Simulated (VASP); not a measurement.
A run of VASP 6.6.1:

run.py

```python
from ase.calculators.vasp import Vasp
from ase.dft.dos import DOS
from ase.io import read

atoms = read('YN.xyz')
calc = Vasp(
    directory='calc',
    xc='pbesol',
    pp='PBE',
    setups='recommended',
    prec='Accurate',
    encut=520,
    ediff=1e-06,
    ismear=-5,
    sigma=0.05,
    lreal=False,
    lasph=True,
    nelm=100,
    algo='Normal',
    isif=2,
    lwave=False,
    lcharg=False,
    lorbit=11,
    lsorbit=True,
    gga_compat=False,
    lmaxmix=4,
    ivdw=11,
    kpts=[7, 7, 7],
    gamma=True,
)
atoms.calc = calc

print('energy (eV):', atoms.get_potential_energy())
print('free energy (eV):', atoms.get_potential_energy(force_consistent=True))
print('forces (eV/A):')
print(atoms.get_forces())
print('stress (eV/A^3, Voigt):', atoms.get_stress())
print('Fermi level (eV):', calc.get_fermi_level())
dos = DOS(calc, width=0.2, window=(-10, 10), npts=201)
print('E - E_F (eV), DOS (1/eV)')
for e, g in zip(dos.get_energies(), dos.get_dos()):
    print(f'{e:8.3f} {g:10.4f}')
```

File YN.xyz:

```xyz
2
Lattice="0.0000000000 2.4385000000 2.4385000000 2.4385000000 0.0000000000 2.4385000000 2.4385000000 2.4385000000 0.0000000000" Properties=species:S:1:pos:R:3 pbc="T T T"
Y     -0.0226585420      0.0117486930      0.0008534750
N      2.4516386380      2.3899080105      2.4084015945
```

Potentials or basis: VASP PAW PBE potentials, release 64 (Y_sv, N).

Launch:

```bash
$ python run.py
```

Hardware: 1 thread of Intel(R) Xeon(R) 6975P-C (Granite Rapids), on a shared host.

Q: How long does it take, and how much memory?

A: It took 7 min on 1 thread of Intel(R) Xeon(R) 6975P-C (Granite Rapids) (shared host), peak memory 0.56 GiB. Counts: scf iterations 14, k points 343.
